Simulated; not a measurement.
## SnS, one structure, two calculations

Cell: a Materials Project structure (computed, not necessarily an observed phase).

Space group Pnma (No. 62); a = 11.3920, b = 3.9569, c = 4.5328 Å.

```csv
site,Wyckoff,site symmetry,x,y,z
Sn,4c,.m.,0.6216,0.2500,0.3695
S,4c,.m.,0.3475,0.2500,0.0106
```

One atom of each set is listed.

First run. The numbers come from a DFT calculation (PBE, plane waves and PAW, scalar-relativistic, 420 eV cutoff, Γ-centred 3×8×7 k-points, Fermi–Dirac smearing 0.01 eV).

| site | V_zz (10²¹ V/m²) | η |
| --- | --- | --- |
| Sn | -12.61 | 0.31 |
| S | -4.23 | 0.06 |

Second run. The same atoms and settings, except that the functional is r2SCAN and the cutoff is 500 eV.

(1) What does the second run give?

Results:

(1) 

```json
{"site": "Sn", "V_zz": "-13.79", "η": "0.29", "change of V_zz": "-1.18"}
{"site": "S", "V_zz": "-4.44", "η": "0.05", "change of V_zz": "-0.21"}
```

The largest change of V_zz is on Sn, from -12.61 to -13.79. In per cent, |V_zz| changes by +9 on Sn, +5 on S (all sites that start above 0.5). Isomer shifts (Sn against SnO₂, from the density at the nucleus and a line fitted to measured compounds for each functional; the lines scatter by about 0.1 mm/s, so smaller changes between functionals mean little): Sn 3.27 → 3.30 mm/s.

For the first run: Without spin–orbit coupling (the program notes it for Sn) the gradients can shift by some per cent, and by up to a factor of two, as the program warns.
For the second run: Without spin–orbit coupling (the program notes it for Sn) the gradients can shift by some per cent, and by up to a factor of two, as the program warns. With these PAW files V_zz is typically within 2 to 3 % of all-electron values, but misses above 10 % occur on Sn.

Time and hardware: of two timed runs behind this (inputs of 8 atoms), the shorter took 59 s of wall time and the longer 2.5 min, on one thread of Arm Neoverse N1. Launch command: `dft run input.yaml --threads 1 --pin off --max-ram 3072MiB --backend cpu --events-out ev --progress --plain --runs-dir out`. The hosts were shared, so the times are rough. The program was a development build.
